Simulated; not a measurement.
# Calculated ³³S NMR of the central transition for TlPPbS4

Cell: a refined structure from the COD, ions relaxed with PBE at fixed cell.

```
Tl P Pb S
1.0
    12.09760    0.00000    0.00000
     0.00000    6.58160    0.00000
     0.00000    0.00000    8.80930
Tl P Pb S
4 4 4 16
Direct
  0.39452 0.75000 0.62853
  0.10548 0.25000 0.12853
  0.89452 0.75000 0.87147
  0.60548 0.25000 0.37147
  0.34514 0.25000 0.87386
  0.15486 0.75000 0.37386
  0.84514 0.25000 0.62614
  0.65486 0.75000 0.12614
  0.63331 0.25000 0.89549
  0.86669 0.75000 0.39549
  0.13331 0.25000 0.60451
  0.36669 0.75000 0.10451
  0.44969 0.25000 0.68996
  0.05031 0.75000 0.18996
  0.94969 0.25000 0.81004
  0.55031 0.75000 0.31004
  0.43114 0.25000 0.07604
  0.06886 0.75000 0.57604
  0.93114 0.25000 0.42396
  0.56886 0.75000 0.92396
  0.24364 0.00022 0.86384
  0.25636 0.99978 0.36384
  0.74364 0.49978 0.63616
  0.75636 0.50022 0.13616
  0.75636 0.99978 0.13616
  0.74364 0.00022 0.63616
  0.25636 0.50022 0.36384
  0.24364 0.49978 0.86384
```

Sites (sets of like atoms) are named by element and the number of their first atom in this list.

Computed with an electronic-structure code: DFT, PBE, plane waves and PAW, scalar-relativistic, 420 eV cutoff, Γ-centred 3×4×3 k-points, Fermi–Dirac smearing 0.02 eV.

³³S has I = 3/2 and Q = -69.40 mb (Pyykkö 2018); at 23.5 T its Larmor frequency is ν₀ = 76.9 MHz. Only the quadrupole interaction is simulated: positions count from each site's isotropic chemical shift, and shift anisotropy, dipolar and J coupling are left out.

Task: Give C_Q, η, the quadrupolar product P_Q = |C_Q|(1 + η²/3)^½, the second-order isotropic shift and the breadth of the pattern (static powder) for each S site.

Result: 

```tsv
site	first shell	C_Q (MHz)	η	P_Q (MHz)	δ_QIS (ppm)	breadth (kHz)
S13	1 P at 2.06 Å; also 1 Pb at 2.87 Å	-28.5	0.29	28.8	-3520	1724
S17	1 P at 2.06 Å; also 1 Pb at 2.92 Å, 1 Tl at 3.35 Å	-27.9	0.16	28.0	-3318	1504
S21	1 P at 2.05 Å; also 2 Pb at 3.07–3.11 Å, 2 Tl at 3.22–3.31 Å	-26.5	0.31	26.9	-3063	1514
```

δ_QIS = −(ν_Q²/30ν₀²)[I(I+1) − 3/4](1 + η²/3) × 10⁶ ppm with ν_Q = 3|C_Q|/[2I(2I−1)]; it falls as 1/B₀² in ppm, and the breadth as 1/B₀ in kHz.

At S13, S17 and S21 V_zz points along its bond to P (within 1°) in each case.

With ν_Q/ν₀ up to 0.19, terms beyond second order are no longer negligible.

The run behind this (28 atoms in its input) took 7.2 min on one thread of Arm Neoverse V2. Launch command: `dft run input.yaml --threads 1 --pin off --max-ram 3072MiB --backend cpu --events-out ev --progress --plain --runs-dir out`. The host was shared with other jobs. The program was a development build.
